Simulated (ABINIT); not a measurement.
Runs of ABINIT 10.8.3 (patched build) on TaRu. The structure is tetragonal, space group P4/mmm (No. 123). Conventional cell: a = 3.053 Å, b = 3.053 Å, c = 3.389 Å, α = 90.00°, β = 90.00°, γ = 90.00°. Ta (site symmetry 4/mmm) is surrounded by 8 Ru at 2.74 Å and 4 Ta at 3.05 Å. Ru (site symmetry 4/mmm) has 8 Ta at 2.74 Å and 4 Ru at 3.05 Å as nearest neighbours. 

```csv
level,gap on the mesh (eV),pressure (GPa)
BLYP,none,12.7
r2SCAN,none,-0.6
PW91,none,3.1
LDA,none,(a)
AM05,none,-6.3
WC,none,-3.5
SCAN,none,-5.6
PBE,none,(b)
```

Alike in all rows: task single point; potentials or basis JTH PAW PBE v2.0; no spin polarisation; cell as given; k mesh 9 × 9 × 8; cutoff (eV) 626; smearing fermi-dirac 0.05 eV.

Estimate the missing entries.

(a) -10.1; (b) 3.0.

Caveats: the PAW data sets were made with another functional, which shifts forces and pressure a little (some runs).

A k mesh can miss the band edges, and the runs leave out spin-orbit coupling on Ru, Ta.

A gap of «none» marks a metal or a gap under the smearing width.

Time and hardware: 8 timed runs behind this (inputs of 2 atoms) took 56 s to 5.3 min of wall time each (median 73 s), on one thread of Intel Xeon Platinum 8488C (Sapphire Rapids). Of these: LDA single point, 56 s; SCAN single point, 5.3 min. This isn't a like-for-like benchmark. The hosts were shared with other jobs, which can slow a run.
